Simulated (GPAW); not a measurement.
# Na3N (P6/mmm) in GPAW: reference runs

Aim: a first look at Na3N with PBE, on the cell as given and on a disturbed one.

Everything below comes from runs of GPAW 26.7.0. Logs are shortened: lines on timing, memory, paths and dates and some standing lists are left out, and cuts for length are marked. The log counts tension as positive stress, the text compression.

## Step 1: The crystal as given

Symmetry: P6/mmm, No. 191, hexagonal system. Conventional cell: a = 4.485 Å, b = 4.485 Å, c = 4.759 Å, α = 90.00°, β = 90.00°, γ = 120.00°. Na (site symmetry 6/mmm) is surrounded by 2 N at 2.38 Å. Around Na (site symmetry -6m2) lie 3 Na at 2.59 Å and 3 N at 2.59 Å. Around N (site symmetry 6/mmm) lie 8 Na at 2.38 to 2.59 Å.

The cell comes from a database or a generator and needn't be the stable form of this composition.

## Step 2: Single point, PBE

run.py

```python
from ase import Atoms
from ase.dft.bandgap import bandgap
from ase.io import write
from ase.units import GPa
from gpaw import GPAW, PW

atoms = Atoms(['Na', 'Na', 'Na', 'N'],
              cell=[[4.4849522742, 0.0, 0.0],
                    [-2.2424761371, 3.8840826042, 0.0],
                    [0.0, 0.0, 4.759236]],
              scaled_positions=[[0.0, 0.0, 0.5],
                                [0.6666666667, 0.3333333333, 0.0],
                                [0.3333333333, 0.6666666667, 0.0],
                                [0.0, 0.0, 0.0]],
              pbc=True)

calc = GPAW(mode=PW(800),
            xc='PBE',
            kpts={'size': (7, 7, 6), 'gamma': True},
            occupations={'name': 'fermi-dirac', 'width': 0.05},
            nbands=25,
            convergence={'density': 1e-05, 'energy': 1e-05},
            maxiter=150,
            txt='gpaw.txt')
atoms.calc = calc
energy = atoms.get_potential_energy()
forces = atoms.get_forces()
stress = atoms.get_stress()
calc.write('gs.gpw')
write('result.traj', atoms)
print(f'Energy: {energy:.6f} eV')
print('Forces (eV/A):')
print(forces.round(4))
print('Stress (GPa):', (stress / GPa).round(3))
print('Fermi level:', round(calc.get_fermi_level(), 4), 'eV')
print(f'Gap: {bandgap(calc)[0]:.4f} eV, direct: {bandgap(calc, direct=True)[0]:.4f} eV')
```

Potentials or basis: GPAW PAW data sets (gpaw-data 1.2.1), pw.

Started as:

```console
$ OMP_NUM_THREADS=1 python run.py
```

gpaw.txt:

```text
__  _  _
 | _ |_)|_||  |
 |__||  | ||/\| - 26.7.0

Input parameters:
  mode=PW(ecut=800.0),
  convergence={'density': 1e-05, 'energy': 1e-05},
  kpts=MonkhorstPack(size=(7, 7, 6), gamma=True),
  maxiter=150,
  nbands=25,
  occupations=Occupations(name='fermi-dirac', width=0.05),
  xc=XC(name='PBE')

Diagonalizing LCAO Hamiltonian
Converting LCAO to pw mode

       Na

         Na  Na
       N

Atoms  # Å, Bohr magnetons
|   | symbol |         x |        y |        z |    initial magnetic moments |
|---|--------|-----------|----------|----------|-----------------------------|
| 0 |     Na |  0.000000 | 0.000000 | 2.379618 | ( 0.0000,  0.0000,  0.0000) |
| 1 |     Na |  2.242476 | 1.294694 | 0.000000 | ( 0.0000,  0.0000,  0.0000) |
| 2 |     Na | -0.000000 | 2.589388 | 0.000000 | ( 0.0000,  0.0000,  0.0000) |
| 3 |      N |  0.000000 | 0.000000 | 0.000000 | ( 0.0000,  0.0000,  0.0000) |

Unit cell  # Å
| periodic |         x |        y |        z |  lengths |     angles |
|----------|-----------|----------|----------|----------|------------|
|      yes |  4.484952 | 0.000000 | 0.000000 | 4.484952 |  90.000000 |
|      yes | -2.242476 | 3.884083 | 0.000000 | 4.484952 |  90.000000 |
|      yes |  0.000000 | 0.000000 | 4.759236 | 4.759236 | 120.000000 |

Number of symmetries: 24
Symmetry operations  # r_c * U_cc + t_c -> r_c
|    | kind |            matrix            |
|----|------|------------------------------|
|  0 |  σ   |  1, 1, 0,  0,-1, 0,  0, 0, 1 |
|  1 |  C2  |  1, 1, 0,  0,-1, 0,  0, 0,-1 |
|  2 |  C6  |  1, 1, 0, -1, 0, 0,  0, 0, 1 |
|  3 |  S6  |  1, 1, 0, -1, 0, 0,  0, 0,-1 |
|  4 |  E   |  1, 0, 0,  0, 1, 0,  0, 0, 1 |
|  5 |  σ   |  1, 0, 0,  0, 1, 0,  0, 0,-1 |
|  6 |  σ   |  1, 0, 0, -1,-1, 0,  0, 0, 1 |
|  7 |  C2  |  1, 0, 0, -1,-1, 0,  0, 0,-1 |
|  8 |  σ   |  0, 1, 0,  1, 0, 0,  0, 0, 1 |
|  9 |  C2  |  0, 1, 0,  1, 0, 0,  0, 0,-1 |
| 10 |  C3  |  0, 1, 0, -1,-1, 0,  0, 0, 1 |
| 11 |  S3  |  0, 1, 0, -1,-1, 0,  0, 0,-1 |
| 12 |  C6  |  0,-1, 0,  1, 1, 0,  0, 0, 1 |
| 13 |  S6  |  0,-1, 0,  1, 1, 0,  0, 0,-1 |
| 14 |  σ   |  0,-1, 0, -1, 0, 0,  0, 0, 1 |
| 15 |  C2  |  0,-1, 0, -1, 0, 0,  0, 0,-1 |
| 16 |  σ   | -1, 0, 0,  1, 1, 0,  0, 0, 1 |
| 17 |  C2  | -1, 0, 0,  1, 1, 0,  0, 0,-1 |
| 18 |  C2  | -1, 0, 0,  0,-1, 0,  0, 0, 1 |
| 19 |  i   | -1, 0, 0,  0,-1, 0,  0, 0,-1 |
| 20 |  C3  | -1,-1, 0,  1, 0, 0,  0, 0, 1 |
| 21 |  S3  | -1,-1, 0,  1, 0, 0,  0, 0,-1 |
| 22 |  σ   | -1,-1, 0,  0, 1, 0,  0, 0, 1 |
| 23 |  C2  | -1,-1, 0,  0, 1, 0,  0, 0,-1 |

BZ-sampling:
  Number of BZ points: 294
  Number of IBZ points: 32

  Monkhorst-Pack size: [7, 7, 6]
  Monkhorst-Pack shift: [0.0, 0.0, 0.08333333333333333]

K-points  # in reciprocal-cell coordinates
|     |                                coordinates |     weight |
|-----|--------------------------------------------|------------|
|   0 | (  0.00000000,   0.00000000,   0.00000000) | 0.00340136 |
|   1 | (  0.00000000,   0.00000000,   0.16666667) | 0.00680272 |
|   2 | (  0.00000000,   0.00000000,   0.33333333) | 0.00680272 |
|   3 | (  0.00000000,   0.00000000,   0.50000000) | 0.00340136 |
|   4 | (  0.14285714,   0.00000000,   0.00000000) | 0.02040816 |
|   5 | (  0.14285714,   0.00000000,   0.16666667) | 0.04081633 |
|   6 | (  0.14285714,   0.00000000,   0.33333333) | 0.04081633 |
|   7 | (  0.14285714,   0.00000000,   0.50000000) | 0.02040816 |
|   8 | (  0.28571429,  -0.14285714,   0.00000000) | 0.02040816 |
|   9 | (  0.28571429,  -0.14285714,   0.16666667) | 0.04081633 |
| ... |                                            |            |
|  31 | (  0.42857143,   0.42857143,   0.50000000) | 0.02040816 |

Plane wave coefficients: 4290
Cutoff: 800.0 eV

Spin-components: 1 (collinear spins)
Bands:           25
Projectors:      20
Spin-degeneracy: 2
Datatype:        complex128

Parallelization:
  kpt:    1
  domain: 1
  band:   1

Density:
  Valence electrons: 26.0
  Components: 1
  Grid points: [30 30 32]
  Charge: 0.0  # |e|

Potential:
  Grid points: [30 30 32]

species:
  Na:
    name:    Sodium
    Z:       11.0
    valence: 7
    core:    4
    charge:  0.0  # [|e|]
    compensation charges:
      type: gauss
      rc: 0.37  # [Å]
      lmax: 2
    cutoffs:
      filter: 2.17  # [Å]
      core: 2.59  # [Å]
    projectors
    | kind |    occ | energy [eV] | rcut [Å] |
    |------|--------|-------------|----------|
    |   3s |  1.000 |      -2.744 |    1.201 |
    |   2p |  6.000 |     -28.672 |    1.217 |
    |   3p |  0.000 |      -0.743 |    1.217 |
    |    s |        |      24.468 |    1.201 |
    |    d |        |       0.000 |    1.238 |

    Using partial waves for Na as LCAO basis

  N:
    name:    Nitrogen
    Z:       7.0
    valence: 5
    core:    2
    charge:  0.0  # [|e|]
    compensation charges:
      type: gauss
      rc: 0.18  # [Å]
      lmax: 2
    cutoffs:
      filter: 1.11  # [Å]
      core: 0.96  # [Å]
    projectors
    | kind |    occ | energy [eV] | rcut [Å] |
    |------|--------|-------------|----------|
    |   2s |  2.000 |     -18.583 |    0.603 |
    |   2p |  3.000 |      -7.089 |    0.529 |
    |    s |        |       8.629 |    0.603 |
    |    p |        |      20.123 |    0.529 |
    |    d |        |       0.000 |    0.577 |

    Using partial waves for N as LCAO basis

Reference energy: -14737.552997  # eV

eigensolver:
  PPCG
  Converge bands: occupied
  niter=2

density mixing:
  MSR1-Mixer
  Pratt-step length: 0.05
  Maximum mixing coefficient: 0.75
  Old densities: 10
  SVD Regularization: 0.005
  Good broyden scale: 1.0
  Trust region scale: 1.0
  Backstep threshold: 4.0
  History deletion threshold: 6.0
  Fourier metric: weight=20.0, sigma=0.015

occupation numbers:
  Fermi-Dirac:
    width: 0.0500  # eV

poisson solver:
  ecut: 6400.0  # eV

xc functional:
  name: PBE with 2 nearest neighbor stencil

convergence criteria:
- Maximum integral of absolute [dens]ity change: 1e-05 electrons / valence electron
- Maximum [total energy] change in last 3 cyles: 1e-05 eV / valence electron
- Maximum integral of absolute [eigenst]ate change: 4e-08 eV^2 / valence electron
maximum number of iterations: 150

SCF iterations
|iter     | |      energy | eigst |  dens |
|---------|-|-------------|-------|-------|
|iter:   1| |  -14.345019 | -0.40 |       |
|iter:   2| |  -13.217658 | -2.07 | -0.90 |
|iter:   3| |  -11.466854 | -1.57 | -0.97 |
|iter:   4| |  -11.355032 | -2.42 | -1.48 |
|iter:   5| |  -11.312727 | -2.83 | -1.60 |
|iter:   6| |  -11.304992 | -4.12 | -2.11 |
|iter:   7| |  -11.305073 | -5.10 | -2.73 |
|iter:   8| |  -11.304998c| -6.08 | -3.02 |
|iter:   9| |  -11.304998c| -7.91c| -4.34 |
|iter:  10| |  -11.304998c| -7.82c| -4.76 |
|iter:  11| |  -11.304998c| -8.70c| -5.44c|

Converged in 11 steps
Energy contributions relative to reference atoms: (reference = -14737.552997)

Energy contributions:
  Kinetic:          13.404174
  Coulomb:         -10.650488
  Zero:             -0.017659
  External:          0.000000
  Xc:              -14.039409
  Entropy:          -0.003230
  Spinorbit:         0.000000
  ----------------------------
  Free energy:     -11.306612
  Extrapolated:    -11.304998

dipole moment: (-7.685771, -13.312146, -20.763566)  # |e|*Ang

Fermi level: 0.864
Eigenvalues  # (at kpt = [0.000, 0.000, 0.000])
| band index |      eig [eV] | occ [0-2] |
|------------|---------------|-----------|
|          0 |       -22.993 |     2.000 |
|        ... |               |           |
|          6 |       -22.391 |     2.000 |
|          7 |       -22.391 |     2.000 |
|          8 |       -22.173 |     2.000 |
|          9 |       -10.341 |     2.000 |
|         10 |        -0.052 |     2.000 |
|         11 |         0.416 |     2.000 |
|         12 |         0.643 |     1.977 |
|         13 |         0.643 |     1.977 |
|         14 |         6.937 |     0.000 |
|         15 |         7.391 |     0.000 |
|         16 |         7.391 |     0.000 |
|         17 |         7.457 |     0.000 |
|         18 |         9.010 |     0.000 |
|         19 |        10.514 |     0.000 |
|         20 |        10.514 |     0.000 |
|         21 |        12.360 |     0.000 |
|        ... |               |           |
|         24 |        13.888 |     0.000 |

No gap
No difference between direct/indirect transitions

Forces  # eV/Ang
|       x |        y |       z |
|---------|----------|---------|
| 0.00000 | -0.00000 | 0.00000 |  # Na   0
| 0.00000 |  0.00000 | 0.00000 |  # Na   1
| 0.00000 |  0.00000 | 0.00000 |  # Na   2
| 0.00000 |  0.00000 | 0.00000 |  # N    3

Stress tensor  # eV/Ang^3
|        x |        y |        z |
|----------|----------|----------|
| 0.001770 | 0.000000 | 0.000000 |
| 0.000000 | 0.001770 | 0.000000 |
| 0.000000 | 0.000000 | 0.001069 |

# Writing to gs.gpw (mode='')
```

It took 42 s on 1 thread of AMD EPYC 7B13 (Zen 3), shared host; peak memory 0.26 GiB.

Results:

* Free energy: -11.3066 eV
* Pressure: -0.2 GPa
* Band gap on the k mesh: none (metal or under the smearing width)

Stress tensor (GPa, compression positive):
```
-0.28  0.00  0.00
 0.00 -0.28  0.00
 0.00  0.00 -0.17
```

## Step 3: Equation of state, PBE

run.py

```python
from ase.eos import EquationOfState
from ase.io import Trajectory, read
from ase.units import GPa
from gpaw import GPAW, PW

atoms = read('Na3N.xyz')

traj = Trajectory('eos.traj', 'w')
volumes, energies = [], []
for x in [0.94, 0.96, 0.98, 1.0, 1.02, 1.04, 1.06]:
    a = atoms.copy()
    a.set_cell(atoms.cell * x**(1 / 3), scale_atoms=True)
    calc = GPAW(mode=PW(800),
                xc='PBE',
                kpts={'size': (7, 7, 6), 'gamma': True},
                occupations={'name': 'fermi-dirac', 'width': 0.05},
                nbands=25,
                convergence={'density': 1e-05, 'energy': 1e-05},
                maxiter=150,
                txt=f'eos-{x:.2f}.txt')
    a.calc = calc
    energies.append(a.get_potential_energy(force_consistent=True))
    volumes.append(a.get_volume())
    p = -a.get_stress()[:3].mean() / GPa
    calc.write(f'eos-{x:.2f}.gpw')
    traj.write(a)
    print(f'{x:.2f} {volumes[-1]:10.4f} A^3 {energies[-1]:14.6f} eV {p:9.3f} GPa', flush=True)

v0, e0, B = EquationOfState(volumes, energies, eos='birchmurnaghan').fit()
print(f'V0 = {v0:.4f} A^3, E0 = {e0:.6f} eV, B0 = {B / GPa:.2f} GPa')
```

Na3N.xyz

```xyz
4
Lattice="4.4849522742 0.0000000000 0.0000000000 -2.2424761371 3.8840826042 0.0000000000 0.0000000000 0.0000000000 4.7592360000" Properties=species:S:1:pos:R:3 pbc="T T T"
Na     0.0000000000      0.0000000000      2.3796180000
Na     2.2424761373      1.2946942013      0.0000000000
Na    -0.0000000002      2.5893884029      0.0000000000
N      0.0000000000      0.0000000000      0.0000000000
```

Potentials or basis: GPAW PAW data sets (gpaw-data 1.2.1), pw.

Started as:

```console
$ OMP_NUM_THREADS=1 python run.py
```

Standard output:

```text
__  _  _
 | _ |_)|_||  |
 |__||  | ||/\| - 26.7.0

Input parameters:
  mode=PW(ecut=800.0),
  convergence={'density': 1e-05, 'energy': 1e-05},
  kpts=MonkhorstPack(size=(7, 7, 6), gamma=True),
  maxiter=150,
  nbands=25,
  occupations=Occupations(name='fermi-dirac', width=0.05),
  xc=XC(name='PBE')

Diagonalizing LCAO Hamiltonian
Converting LCAO to pw mode

       Na

         Na  Na
       N

Atoms  # Å, Bohr magnetons
|   | symbol |         x |        y |        z |    initial magnetic moments |
|---|--------|-----------|----------|----------|-----------------------------|
| 0 |     Na |  0.000000 | 0.000000 | 2.331041 | ( 0.0000,  0.0000,  0.0000) |
| 1 |     Na |  2.196698 | 1.268264 | 0.000000 | ( 0.0000,  0.0000,  0.0000) |
| 2 |     Na | -0.000000 | 2.536529 | 0.000000 | ( 0.0000,  0.0000,  0.0000) |
| 3 |      N |  0.000000 | 0.000000 | 0.000000 | ( 0.0000,  0.0000,  0.0000) |

Unit cell  # Å
| periodic |         x |        y |        z |  lengths |     angles |
|----------|-----------|----------|----------|----------|------------|
|      yes |  4.393397 | 0.000000 | 0.000000 | 4.393397 |  90.000000 |
|      yes | -2.196698 | 3.804793 | 0.000000 | 4.393397 |  90.000000 |
|      yes |  0.000000 | 0.000000 | 4.662081 | 4.662081 | 120.000000 |

Number of symmetries: 24
Symmetry operations  # r_c * U_cc + t_c -> r_c
|    | kind |            matrix            |
|----|------|------------------------------|
|  0 |  σ   |  1, 1, 0,  0,-1, 0,  0, 0, 1 |
[... 136 lines left out ...]
  Fourier metric: weight=20.0, sigma=0.015

occupation numbers:
  Fermi-Dirac:
    width: 0.0500  # eV

poisson solver:
  ecut: 6400.0  # eV

xc functional:
  name: PBE with 2 nearest neighbor stencil

convergence criteria:
- Maximum integral of absolute [dens]ity change: 1e-05 electrons / valence electron
- Maximum [total energy] change in last 3 cyles: 1e-05 eV / valence electron
- Maximum integral of absolute [eigenst]ate change: 4e-08 eV^2 / valence electron
maximum number of iterations: 150

SCF iterations
|iter     | |      energy | eigst |  dens |
|---------|-|-------------|-------|-------|
|iter:   1| |  -14.458257 | -0.39 |       |
|iter:   2| |  -13.313589 | -2.05 | -0.90 |
|iter:   3| |  -11.442549 | -1.53 | -0.97 |
|iter:   4| |  -11.328580 | -2.39 | -1.49 |
|iter:   5| |  -11.289248 | -2.83 | -1.61 |
|iter:   6| |  -11.280429 | -4.12 | -2.09 |
|iter:   7| |  -11.280474 | -5.21 | -2.75 |
|iter:   8| |  -11.280415c| -6.17 | -3.10 |
|iter:   9| |  -11.280414c| -8.05c| -4.33 |
|iter:  10| |  -11.280414c| -7.89c| -4.77 |
|iter:  11| |  -11.280414c| -8.78c| -5.47c|

Converged in 11 steps
Energy contributions relative to reference atoms: (reference = -14737.552997)

Energy contributions:
  Kinetic:          16.729888
  Coulomb:         -13.068592
  Zero:             -0.020561
  External:          0.000000
  Xc:              -14.919797
  Entropy:          -0.002706
  Spinorbit:         0.000000
  ----------------------------
  Free energy:     -11.281767
  Extrapolated:    -11.280414

dipole moment: (-7.526533, -13.036338, -20.333585)  # |e|*Ang

Fermi level: 1.109
Eigenvalues  # (at kpt = [0.000, 0.000, 0.000])
| band index |      eig [eV] | occ [0-2] |
|------------|---------------|-----------|
|          0 |       -22.704 |     2.000 |
|        ... |               |           |
|          6 |       -22.048 |     2.000 |
|          7 |       -22.048 |     2.000 |
|          8 |       -21.827 |     2.000 |
|          9 |       -10.167 |     2.000 |
|         10 |         0.207 |     2.000 |
|         11 |         0.652 |     2.000 |
[... 8 lines left out ...]
|         20 |        11.215 |     0.000 |
|         21 |        12.929 |     0.000 |
|        ... |               |           |
|         24 |        14.788 |     0.000 |

No gap
No difference between direct/indirect transitions

Stress tensor  # eV/Ang^3
|         x |         y |         z |
|-----------|-----------|-----------|
| -0.009681 |  0.000000 |  0.000000 |
|  0.000000 | -0.009681 |  0.000000 |
|  0.000000 |  0.000000 | -0.011110 |

# Writing to eos-0.94.gpw (mode='')
```

stdout:

```text
0.94    77.9312 A^3     -11.281767 eV     1.627 GPa
0.96    79.5893 A^3     -11.296687 eV     0.935 GPa
0.98    81.2474 A^3     -11.304706 eV     0.313 GPa
1.00    82.9055 A^3     -11.306612 eV    -0.246 GPa
1.02    84.5636 A^3     -11.303035 eV    -0.748 GPa
1.04    86.2218 A^3     -11.294466 eV    -1.199 GPa
1.06    87.8799 A^3     -11.281466 eV    -1.605 GPa
V0 = 82.6228 A^3, E0 = -11.306706 eV, B0 = 27.01 GPa
```

eos-0.98.txt:

```text
SCF iterations
|iter     | |      energy | eigst |  dens |
|---------|-|-------------|-------|-------|
|iter:   1| |  -14.385801 | -0.39 |       |
|iter:   2| |  -13.253473 | -2.07 | -0.90 |
|iter:   3| |  -11.465344 | -1.55 | -0.97 |
|iter:   4| |  -11.352581 | -2.41 | -1.48 |
|iter:   5| |  -11.311280 | -2.83 | -1.60 |
[... 44 lines left out ...]
|         20 |        10.738 |     0.000 |
|         21 |        12.543 |     0.000 |
|        ... |               |           |
|         24 |        14.139 |     0.000 |

No gap
No difference between direct/indirect transitions

Stress tensor  # eV/Ang^3
|         x |         y |         z |
|-----------|-----------|-----------|
| -0.001642 |  0.000000 |  0.000000 |
|  0.000000 | -0.001642 |  0.000000 |
|  0.000000 |  0.000000 | -0.002570 |

# Writing to eos-0.98.gpw (mode='')
```

It took 7.2 min on 1 thread of Arm Neoverse V1, shared host; peak memory 0.43 GiB.

Results:

- Equilibrium volume: 20.66 Å³/atom
- Bulk modulus at fixed shape and positions: 27 GPa
- Pressure derivative of the bulk modulus: 4.4

Energy against volume, from the lowest point:
```csv
volume (Å³/atom),energy (meV/atom)
19.483,6.21
19.897,2.48
20.312,0.48
20.726,0.00
21.141,0.89
21.555,3.04
21.970,6.29
```

Caveat: the cell was scaled at fixed shape and fractional positions, which overstates the stiffness of a crystal with free parameters, most of all of layers and chains.

(Continued in part 2 of 2.)
